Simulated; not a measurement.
# Al2O3: the cost of one run

Computed with an electronic-structure code (DFT LDA, scalar-relativistic, plane waves, PAW, unless a step's input says otherwise).

## Step 1: The structure to begin with

The structure is trigonal, space group R3m (No. 160). Conventional cell: a = 3.002 Å, b = 3.002 Å, c = 17.300 Å, α = 90.00°, β = 90.00°, γ = 120.00°. Al (site symmetry 3m) is surrounded by 6 O at 1.96 to 1.98 Å. Al (site symmetry 3m) is surrounded by 5 O at 1.73 to 1.96 Å. Around O (site symmetry 3m) lie 3 Al at 1.73 Å. O (site symmetry 3m) has 4 Al at 1.92 to 1.98 Å as nearest neighbours. Around O (site symmetry 3m) lie 4 Al at 1.96 Å.

Coordinates:

```cif
data_structure
_symmetry_space_group_name_H-M 'P 1'
_symmetry_Int_Tables_number 1
_cell_length_a 6.0215
_cell_length_b 6.0215
_cell_length_c 6.0215
_cell_angle_alpha 28.866
_cell_angle_beta 28.866
_cell_angle_gamma 28.866
_cell_volume 45.00
loop_
_atom_site_label
_atom_site_type_symbol
_atom_site_fract_x
_atom_site_fract_y
_atom_site_fract_z
_atom_site_occupancy
Al1 Al 0.80706 0.80706 0.80706 1
Al2 Al 0.30674 0.30674 0.30674 1
O1 O 0.97183 0.97183 0.97183 1
O2 O 0.41788 0.41788 0.41788 1
O3 O 0.19349 0.19349 0.19349 1
```

It goes back to an entry of the Materials Project, which need not be the stable form.

No relaxation comes first: the listed cell is the starting point.

## Step 2: The reference cell

The reference gives a free energy of -2699.3402 eV, pressure -3.91 GPa, largest force 0.019 eV/Å and gap on the mesh 4.22 eV. It was computed beforehand with the settings of the runs below.

## Step 3: Next: biaxial against axial strain

The cell is strained by p along both x and y and by q along z, with fractional coordinates fixed.

## Step 4: Point p = -0.080, q = -0.080

input.yaml

```yaml
crystal:
  lattice:
    - [1.3807757882, 0.797191273, 5.3053766776]
    - [-1.3807757882, 0.797191273, 5.3053766776]
    - [0.0, -1.594382546, 5.3053766776]
  atoms:
    - { symbol: Al, position: [0.80706128, 0.80706128, 0.80706128] }
    - { symbol: Al, position: [0.30673961, 0.30673961, 0.30673961] }
    - { symbol: O, position: [0.97182741, 0.97182741, 0.97182741] }
    - { symbol: O, position: [0.41787587, 0.41787587, 0.41787587] }
    - { symbol: O, position: [0.19349481, 0.19349481, 0.19349481] }
basis:
  ecutwfc: 420
kpoints:
  mp_grid: { grid: [9, 9, 9] }
hamiltonian:
  xc: lda
scf:
  occupations: { method: gaussian, width: 0.05 }
output:
  forces: true
  stress: true
  eigenvalues: true
```

What time and memory should one allow on 1 thread of an Arm CPU, shared host?

About 6.4 s, with a peak of 0.31 GiB.
